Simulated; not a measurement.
SrPb:

```
CELL_PARAMETERS angstrom
2.50900 -6.11500 0.00000
2.50900 6.11500 0.00000
0.00000 0.00000 4.64800
ATOMIC_POSITIONS crystal
Pb 0.42200 0.57800 0.25000
Pb 0.57800 0.42200 0.75000
Sr 0.13200 0.86800 0.25000
Sr 0.86800 0.13200 0.75000
```

| Property | Result |
| --- | --- |
| Program | unnamed code |
| Task | single point |
| Functional | PBEsol |
| Potentials or basis | built-in PAW |
| Cutoff | 420 eV (not typed: the program's choice for these potentials) |
| k mesh | 6 × 6 × 6 |
| Occupations | fermi-dirac, width 0.05 eV |
| Spin | no spin polarisation |

On this cell: pressure 0.3 GPa; largest force 0.613 eV/Å; band gap on the k mesh none (metal or under the smearing width).

The same run follows on a disturbed copy (atoms moved at random, drawn with an rms of 0.05 Å):

```xyz
4
Lattice="2.5090 -6.1150 0.0000 2.5090 6.1150 0.0000 0.0000 0.0000 4.6480" Properties=species:S:1:pos:R:3 pbc="T T T"
Pb    2.5359    0.9617    1.1868
Pb    2.4774   -0.9437    3.4679
Sr    2.4710    4.4787    1.1481
Sr    2.5231   -4.5001    3.4411
```

Task: What changes?

Result: The energy (extrapolated to zero smearing) moves by +2.3 meV/atom; pressure 0.3 GPa; largest force 0.678 eV/Å; band gap on the k mesh none (metal or under the smearing width).

Forces on the atoms (eV/Å):
```
Pb  -0.048  0.588 -0.298
Pb   0.002 -0.653  0.182
Sr   0.055 -0.096 -0.028
Sr  -0.010  0.161  0.143
```

Stress tensor (GPa, compression positive):
```
-0.06 -0.14  0.00
-0.14  0.34 -0.26
 0.00 -0.26  0.62
```

Caveats: the PAW data sets come from PBE, with cores solved anew for the run's functional, which leaves a small shift of forces and pressure.

Of two timed runs behind this (PBEsol single point; inputs of 4 atoms), the shorter took 7.8 s of wall time and the longer 36 s, on one thread of Intel Xeon at 2.3 GHz. Launch command: `dft run input.yaml --threads 1 --pin off --max-ram 3584MiB --backend cpu --events-out ev --progress --plain --runs-dir out`. The hosts were shared, and the program was a development build.
